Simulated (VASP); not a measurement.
# ZrH2 (Fm-3m) in VASP: notebook

The runs below take ZrH2 through relaxation of cell and atoms, single point, with PBE.

All numbers are computed with VASP 6.6.1; they aren't measurements. Logs are shortened: lines on timing, memory, paths and dates and some standing lists are left out, and cuts for length are marked.

## Step 1: The crystal as given

It takes space group Fm-3m (No. 225, cubic). The conventional cell has a = 4.818 Å, b = 4.818 Å, c = 4.818 Å, α = 90.00°, β = 90.00°, γ = 90.00°. Zr (site symmetry m-3m) has 8 H at 2.09 Å as nearest neighbours. H (site symmetry -43m) has 4 Zr at 2.09 Å as nearest neighbours.

The cell is a database's computed one.

## Step 2: Relaxation of cell and atoms, PBE, target pressure 20 GPa, at which the enthalpy is minimised

File INCAR:

```
SYSTEM = ZrH2
PREC = Accurate ; ENCUT = 600
EDIFF = 1E-7 ; ISMEAR = -1
SIGMA = 0.05 ; LREAL = .False.
LASPH = .True. ; NELM = 80
ALGO = Fast ; ISIF = 3
LWAVE = .False. ; LCHARG = .False.
GGA = PE ; IBRION = 2
NSW = 40 ; EDIFFG = -0.005
PSTRESS = 200
```

File KPOINTS:

```
regular mesh
0
Gamma
  10 10 10
  0 0 0
```

File POSCAR:

```
ZrH2
1.0
    0.0000000000      2.4092250000      2.4092250000
    2.4092250000      0.0000000000      2.4092250000
    2.4092250000      2.4092250000      0.0000000000
Zr H
1 2
Direct
    0.0000000000      0.0000000000      0.0000000000
    0.2500000000      0.2500000000      0.2500000000
    0.7500000000      0.7500000000      0.7500000000
```

Potentials or basis: VASP PAW PBE potentials, release 64 (Zr_sv, H).

On the command line:

```
cat potpaw_PBE.64/Zr_sv/POTCAR potpaw_PBE.64/H/POTCAR > POTCAR
mpirun -np 1 vasp_std > vasp.out
```

OUTCAR:

```text
SYSTEM = ZrH2
   PREC = Accurate
   ENCUT = 600
   EDIFF = 1E-7
   ISMEAR = -1
   LREAL = .False.
   LASPH = .True.
   NELM = 80
   ISIF = 3
   GGA = PE
   IBRION = 2
   NSW = 40
   EDIFFG = -0.005
   PSTRESS = 200

 ion  position               nearest neighbor table
   1  0.000  0.000  0.000-   3 2.09   3 2.09   3 2.09   2 2.09   3 2.09   2 2.09   2 2.09   2 2.09

   2  0.250  0.250  0.250-   1 2.09   1 2.09   1 2.09   1 2.09
   3  0.750  0.750  0.750-   1 2.09   1 2.09   1 2.09   1 2.09

  LATTYP: Found a face centered cubic cell.
 ALAT       =     4.8184500000

  Lattice vectors:

 A1 = (   0.0000000000,   2.4092250000,   2.4092250000)
 A2 = (   2.4092250000,   0.0000000000,   2.4092250000)
 A3 = (   2.4092250000,   2.4092250000,   0.0000000000)

Analysis of symmetry for initial positions (statically):
=====================================================================
 Subroutine PRICEL returns:
 Original cell was already a primitive cell.

 Routine SETGRP: Setting up the symmetry group for a
 face centered cubic supercell.

 Subroutine GETGRP returns: Found 48 space group operations
 (whereof 48 operations were pure point group operations)
 out of a pool of 48 trial point group operations.

The static configuration has the point symmetry O_h .

Analysis of symmetry for dynamics (positions and initial velocities):
=====================================================================
 Subroutine PRICEL returns:
 Original cell was already a primitive cell.

 Routine SETGRP: Setting up the symmetry group for a
 face centered cubic supercell.

 Subroutine GETGRP returns: Found 48 space group operations
 (whereof 48 operations were pure point group operations)
 out of a pool of 48 trial point group operations.

The dynamic configuration has the point symmetry O_h .

 Subroutine INISYM returns: Found 48 space group operations
 (whereof 48 operations are pure point group operations),
 and found     1 'primitive' translations

----------------------------------------------------------------------------------------

                                     Primitive cell

  volume of cell :      27.9680

  direct lattice vectors                    reciprocal lattice vectors
     0.000000000  2.409225000  2.409225000    -0.207535618  0.207535618  0.207535618
     2.409225000  0.000000000  2.409225000     0.207535618 -0.207535618  0.207535618
     2.409225000  2.409225000  0.000000000     0.207535618  0.207535618 -0.207535618

  length of vectors
     3.407158670  3.407158670  3.407158670     0.359462235  0.359462235  0.359462235

  position of ions in fractional coordinates (direct lattice)
     0.000000000  0.000000000  0.000000000
     0.250000000  0.250000000  0.250000000
     0.750000000  0.750000000  0.750000000

  ion indices of the primitive-cell ions
   primitive index   ion index
                 1           1
                 2           2
                 3           3

----------------------------------------------------------------------------------------

 KPOINTS: regular mesh

Automatic generation of k-mesh.
 Grid dimensions read from file:
 generate k-points for:   10   10   10

 Generating k-lattice:

  Cartesian coordinates                     Fractional coordinates (reciprocal lattice)
    -0.020753562  0.020753562  0.020753562     0.100000000  0.000000000  0.000000000
     0.020753562 -0.020753562  0.020753562     0.000000000  0.100000000  0.000000000
     0.020753562  0.020753562 -0.020753562     0.000000000  0.000000000  0.100000000

  Length of vectors
     0.035946224  0.035946224  0.035946224

  Shift w.r.t. Gamma in fractional coordinates (k-lattice)
     0.000000000  0.000000000  0.000000000

 Subroutine IBZKPT returns following result:
 ===========================================

 Found     47 irreducible k-points:

 Following reciprocal coordinates:
            Coordinates               Weight
  0.000000  0.000000  0.000000      1.000000
  0.100000  0.000000  0.000000      8.000000
  0.200000  0.000000  0.000000      8.000000
  0.300000  0.000000  0.000000      8.000000
  0.400000  0.000000  0.000000      8.000000
  0.500000  0.000000  0.000000      4.000000
[... 16 lines left out ...]
  0.300000  0.300000  0.000000      6.000000
  0.400000  0.300000  0.000000     24.000000
 [... further k-points ...]
   k-points           NKPTS =     47   k-points in BZ     NKDIM =     47   number of bands    NBANDS=     11
   number of dos      NEDOS =    301   number of ions     NIONS =      3
   total plane-waves  NPLWV =  21952
   dimension x,y,z NGX =    28 NGY =   28 NGZ =   28
   dimension x,y,z NGXF=    56 NGYF=   56 NGZF=   56
   ions per type =               1   2
   NGX,Y,Z   is equivalent  to a cutoff of  13.66, 13.66, 13.66 a.u.
   NGXF,Y,Z  is equivalent  to a cutoff of  27.32, 27.32, 27.32 a.u.
 SYSTEM =  ZrH2
   PREC   = accura    normal or accurate (medium, high low for compatibility)
   ISTART =      0    job   : 0-new  1-cont  2-samecut
   ICHARG =      2    charge: 1-file 2-atom 10-const
   ISPIN  =      1    spin polarized calculation?
   LNONCOLLINEAR =      F non collinear calculations
   LSORBIT =      F    spin-orbit coupling
   LASPH  =      T    aspherical Exc in radial PAW
   ENCUT  =  600.0 eV  44.10 Ry    6.64 a.u.   6.80  6.80  6.80*2*pi/ulx,y,z
   NELM   =     80;   NELMIN=  2; NELMDL= -5     # of ELM steps
   EDIFF  = 0.1E-06   stopping-criterion for ELM
   LREAL  =      F    real-space projection
   EDIFFG = -.5E-02   stopping-criterion for IOM
   NSW    =     40    number of steps for IOM
   IBRION =      2    ionic relax: 0-MD 1-quasi-New 2-CG
   NFREE  =      1    steps in history (QN), initial steepest desc. (CG)
   ISIF   =      3    stress and relaxation
   ISYM   =      2    0-nonsym 1-usesym 2-fastsym
   POTIM  = 0.5000    time-step for ionic-motion
   TEBEG  =    0.0;   TEEND  =   0.0 temperature during run
   PSTRESS=  200.0 pullay stress
   NELECT =      14.0000    total number of electrons
   NUPDOWN=      -1.0000    fix difference up-down
   EMIN   =  10.00;   EMAX   =-10.00  energy-range for DOS
   EFERMI =   0.00;   METHOD = LEGACY
   ISMEAR =    -1;   SIGMA  =   0.05  broadening in eV -4-tet -1-fermi 0-gaus
   EFERMI_NEDOS =   21; number of points for ismear=-14 and -15
   IALGO  =     68    algorithm
   IMIX   =      4    mixing-type and parameters
     AMIX     =   0.40;   BMIX     =  1.00
     AMIX_MAG =   1.60;   BMIX_MAG =  1.00
  volume/ion in A,a.u.               =       9.32        62.91
  Fermi-wavevector in a.u.,A,eV,Ry     =   1.299861  2.456381 22.988919  1.689638
  Thomas-Fermi vector in A             =   2.431097
   LORBIT       =      0    0 simple, 1 ext, 2 COOP (PROOUT), +10 PAW based schemes
   GGA     = PE    functional components
   LHFCALC =     F    Hartree Fock is set to
   AEXX    =    0.0000 exact exchange contribution
   IVDW    =     0    specifies the selected vdW correction
   LEPSILON=     F    determine dielectric tensor
   LRPA    =     F    only Hartree local field effects (RPA)
 conjugate gradient relaxation of ions
 non-spin polarized calculation
 RMM-DIIS sequential band-by-band and
  energy-cutoff  :      600.00
  volume of cell :       27.97
 maximum number of plane-waves:       951
   NGX = 13   NGY = 13   NGZ = 13

--------------------------------------- Ionic step        1  -------------------------------------------

 number of electron      14.0000001 magnetization

 Free energy of the ion-electron system (eV)
  ---------------------------------------------------
  ext. energy  EPLUGINS =         0.00000000
  ---------------------------------------------------
  free energy    TOTEN  =       -16.98977813 eV

  energy without entropy =      -16.97597108  energy(sigma->0) =      -16.98287460

------------------------ aborting loop because EDIFF is reached ----------------------------------------

  FORCE on cell =-STRESS in cart. coord.  units (eV):
  Direction    XX          YY          ZZ          XY          YZ          ZX
  --------------------------------------------------------------------------------------
  -------------------------------------------------------------------------------------
  Total       -0.1317508     -0.1317508     -0.1317508      0.0000000      0.0000000     -0.0000000
  in kB       -7.5474787     -7.5474787     -7.5474787      0.0000000      0.0000000     -0.0000000
  external PRESSURE =    -207.5474787 kB  Pullay stress =     200.0000000 kB
[... 24 lines left out ...]
  enthalpy is  TOTEN    =       -13.4985237564 eV   P V=        3.4912543693

--------------------------------------- Ionic step        2  -------------------------------------------

 number of electron      14.0000001 magnetization

 E-fermi :  10.3396     XC(G=0): -11.9596

 val. band max:       10.3179082097   @ k =  -0.1000   0.1000   0.0000
 cond. band min:      10.3495350022   @ k =   0.5000   0.1000   0.0000
 fundamental gap:      0.0316267925
 Fermi energy:        10.3395767758

 k-point     1 :       0.0000    0.0000    0.0000
  band No.  band energies     occupation
      1     -38.5572      2.00000
      2     -16.1352      2.00000
      3     -16.1352      2.00000
      4     -16.1352      2.00000
      5       0.0244      2.00000
      6       8.7855      2.00000
      7       9.9571      1.99905
      8       9.9571      1.99905
      9       9.9571      1.99905
     10      13.1432      0.00000
     11      13.1432      0.00000
[... 358 lines left out ...]
  enthalpy is  TOTEN    =       -13.6791586192 eV   P V=        2.9159023915

--------------------------------------- Ionic step        3  -------------------------------------------

 number of electron      13.9999999 magnetization

 Free energy of the ion-electron system (eV)
  ---------------------------------------------------
  ext. energy  EPLUGINS =         0.00000000
  ---------------------------------------------------
  free energy    TOTEN  =       -16.81442600 eV

  energy without entropy =      -16.80210083  energy(sigma->0) =      -16.80826342

 E-fermi :   9.7176     XC(G=0): -11.6949

 val. band max:        9.6878948950   @ k =  -0.1000   0.1000   0.0000
 cond. band min:       9.7307340379   @ k =   0.5000   0.1000   0.0000
 fundamental gap:      0.0428391429
 Fermi energy:         9.7175694056

 k-point     1 :       0.0000    0.0000    0.0000
  band No.  band energies     occupation
      1     -39.3061      2.00000
      2     -16.9551      2.00000
      3     -16.9551      2.00000
      4     -16.9551      2.00000
      5      -0.4062      2.00000
      6       8.1979      2.00000
      7       9.3546      1.99860
      8       9.3546      1.99860
      9       9.3546      1.99860
     10      12.3281      0.00000
     11      12.3281      0.00000
[... 352 lines left out ...]
  FREE ENERGIE OF THE ION-ELECTRON SYSTEM (eV)
  ---------------------------------------------------
  free  energy   TOTEN  =       -16.8144260048 eV

  energy  without entropy=      -16.8021008260  energy(sigma->0) =      -16.80826342

  enthalpy is  TOTEN    =       -13.7307859053 eV   P V=        3.0836400995

 reached required accuracy - stopping structural energy minimisation
```

Run time: 2.9 min. Hardware: 1 thread of Intel Xeon Platinum 8259CL at 2.50GHz (Skylake/Cascade Lake), shared host; peak memory 0.17 GiB.

Results:

```yaml
Free_energy: -16.8144 eV
Relaxed_volume: 8.23 Å³/atom
Relaxed_cell: a = 3.269 Å, b = 3.269 Å, c = 3.269 Å, α = 60.00°, β = 60.00°, γ = 60.00°
Space_group_after_relaxing_to_0.05_Å: Fm-3m (No. 225)
Energy_change_on_relaxing_the_enthalpy_is_what_falls: +58.5 meV/atom
Ionic_steps: 3
Pressure_after_relaxing: 20.0 GPa
Band_gap_on_the_k_mesh: none (metal or under the smearing width)
```

The path:
| step | energy change (eV) | largest force (eV/Å) | pressure (GPa) | volume (Å³) |
| --- | --- | --- | --- | --- |
| 1 | 0.0000 | 0.0000 | -0.75 | 27.97 |
| 2 | 0.3947 | 0.0000 | 32.85 | 23.36 |
| 3 | 0.1754 | 0.0000 | 20.00 | 24.70 |

Final structure:
```
Zr H
1.0
     0.00000    2.31156    2.31156
     2.31156    0.00000    2.31156
     2.31156    2.31156    0.00000
Zr H
1 2
Cartesian
  0.0000 0.0000 0.0000
  1.1558 1.1558 1.1558
  3.4673 3.4673 3.4673
```

Levels at points of the mesh, in eV from the Fermi level:
```csv
k point,band 5,band 6,band 7,band 8,band 9,band 10
"(0.00, 0.00, 0.00)",-10.12,-1.52,-0.36,-0.36,-0.36,2.61
"(0.50, 0.00, 0.00)",-8.01,-4.39,-0.25,-0.25,4.22,4.22
"(0.50, 0.50, 0.00)",-7.22,-4.46,-3.80,4.41,4.52,4.52
```

Caveat: the cell is relaxed towards a set pressure, so the enthalpy falls and the energy may rise.

(Continued in part 2 of 2.)
